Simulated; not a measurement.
**What DFT gives for SrHg (Pm-3m)**

The conventional cell has a = 3.922 Å, b = 3.922 Å, c = 3.922 Å, α = 90.00°, β = 90.00°, γ = 90.00°. Sr (atom 1) is surrounded by 8 Hg at 3.40 Å. Hg (atom 2) has 8 Sr at 3.40 Å as nearest neighbours.

The program runs use the cell relaxed by PAW under their functional.

What do its conduction electrons give? (PBEsol, all-electron LAPW, scalar-relativistic; a = 3.922 Å; k mesh 10×10×10, fine mesh 16×16×16, Fermi-Dirac smearing of 0.100 eV, basis error target 1 meV/atom)

Fermi-surface sums: N(E_F) = 0.63 states/eV/atom, ħω_p (r.m.s. of x, y, z) = 5.1 eV, Fermi speed = 0.61×10⁶ m/s.

How stiff is it? (PBEsol, all-electron LAPW, scalar-relativistic; a = 3.920 Å; k mesh 12×12×12, strains of ±0.003, Fermi-Dirac smearing of 0.100 eV, basis error target 1 meV/atom)

Elastic moduli (Hill averages, relaxed ions; θ_D from sound speeds over directions): B = 33.0 GPa, G = 15.6 GPa, C11 = 46.2 GPa, C44 = 21.1 GPa, ν = 0.296, θ_D = 148 K.

How does it vibrate? (PBEsol, all-electron LAPW, scalar-relativistic; a = 3.922 Å; k mesh 10×10×10, Fermi-Dirac smearing of 0.080 eV, basis error target 0.5 meV/atom; q mesh 2×2×2)

Harmonic phonons by finite displacements (negative means unstable): highest mode = 120 cm⁻¹, lowest at X = 51.4 cm⁻¹, lowest at M = 33.7 cm⁻¹, lowest at R = 47.3 cm⁻¹, highest at Γ = 90.1 cm⁻¹.

Keep in mind: no spin-orbit coupling on heavy atoms; these sums move with the mesh, by several per cent and more for small sheets (Fermi surface); responses of metals move with mesh and smearing (moduli, phonons).

Wall times, where recorded: PBEsol band structure (2 atoms), 5.1 min on one thread of Arm Neoverse V1; PBEsol elastic-constant run (2 atoms), 6.3 min on one thread of Intel Xeon Platinum 8488C (Sapphire Rapids); PBEsol phonon run, 24 min on one thread of Arm Neoverse V2. Launch command of the longest: `dft run input.yaml --threads 1 --pin off --max-ram 3072MiB --backend cpu --events-out ev --progress --plain --runs-dir out`. This isn't a like-for-like benchmark. The hosts were shared, and the program was a development build.
